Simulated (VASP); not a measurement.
Runs of VASP 6.6.1 on SrB6. The structure is cubic, space group Pm-3m (No. 221). The conventional cell has a = 4.190 Å, b = 4.190 Å, c = 4.190 Å, α = 90.00°, β = 90.00°, γ = 90.00°. Sr (site symmetry m-3m) has 24 B at 3.09 Å as nearest neighbours. B (site symmetry 4mm) has 5 B at 1.73 to 1.74 Å as nearest neighbours. 

```tsv
level	potentials or basis	gap on the mesh (eV)	pressure (GPa)	largest force (eV/Å)
r2SCAN	VASP PAW PBE potentials, release 64 (Sr_sv, B)	0.25	1.4	0.90
LDA	VASP PAW LDA potentials, release 64 (Sr_sv, B)	0.05	(b)	0.75
TB-mBJ	VASP PAW PBE potentials, release 64 (Sr_sv, B)	(a)	-	-
PBEsol	VASP PAW PBE potentials, release 64 (Sr_sv, B)	0.06	-0.1	0.97
```

Alike in all rows: task band structure; no spin polarisation; cell as given; k mesh 6 × 6 × 6; cutoff (eV) 520; smearing gaussian 0.02 eV.

**Question.** Fill in the values left out.

**Answer.** (a) 0.44; (b) -4.4.

Caveats: the PAW data sets were made with another functional, which shifts forces and pressure a little (some runs).

A k mesh can miss the band edges, and the runs leave out spin-orbit coupling on Sr.

Runs at the PBE level aren't shown here.

Wall time of the runs with 7 atoms in the input: LDA band structure, 37 s; PBEsol band structure, 42 s; TB-mBJ band structure, 96 s; r2SCAN band structure, 2.1 min. They ran on 2 MPI ranks of Intel Xeon Platinum 8259CL (Skylake/Cascade Lake). The times give a sense of scale, and aren't a controlled comparison. The hosts were shared, so the times are rough.
